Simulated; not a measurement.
Debugging a calculation of Hf2Si

The input below was meant for crystalline Hf2Si, with PBEsol, plane waves and PAW.

```yaml
crystal:
  lattice:
    - [-3.275352224, 3.275352224, 2.582823393]
    - [3.275352224, -3.275352224, 2.582823393]
    - [3.275352224, 3.275352224, -2.582823393]
  atoms:
    - { symbol: Hf, position: [0.84351362, 0.65648638, 0.5] }
    - { symbol: Hf, position: [0.34351362, 0.84351362, 0.18702724] }
    - { symbol: Hf, position: [0.15648638, 0.34351362, 0.5] }
    - { symbol: Hf, position: [0.65648638, 0.15648638, 0.81297276] }
    - { symbol: Si, position: [0.75, 0.75, 0.0] }
    - { symbol: Si, position: [0.25, 0.25, 0.0] }
basis:
  ecutwfc: 420
kpoints:
  mp_grid: { grid: [10, 10, 10] }
hamiltonian:
  xc: pbesol
  hubbard: { sites: [{ species: Fe, l: d, u_eff: 4.0 }] }
scf:
  occupations: { method: gaussian, width: 0.1 }
output:
  forces: true
  stress: true
  eigenvalues: true
```

Command:

```bash
dft run input.yaml --threads 1 --pin off --max-ram 2560MiB --backend cpu --events-out ev --progress --plain --runs-dir out
```

From the log:

```text
Error: inconsistent input (hamiltonian.hubbard.sites[].species, crystal.atoms): hamiltonian.hubbard: Fe is not a species of this cell
```

Question: What is wrong, and how is it cured?

Answer: The fault is a Hubbard U on a species that isn't in the cell. The entry names no atom of the cell. The cure is the entry removed.

Fix:

```diff
 hamiltonian:
-  hubbard: { sites: [{ species: Fe, l: d, u_eff: 4.0 }] }
```

The mended run converges, with a pressure of -2.40 GPa, a largest force of 0.044 eV/Å, no gap.

Time of the mended run: 80 s on 1 thread of Intel(R) Xeon(R) Processor @ 2.50GHz (Skylake/Cascade Lake) (shared host), peak memory 0.77 GiB.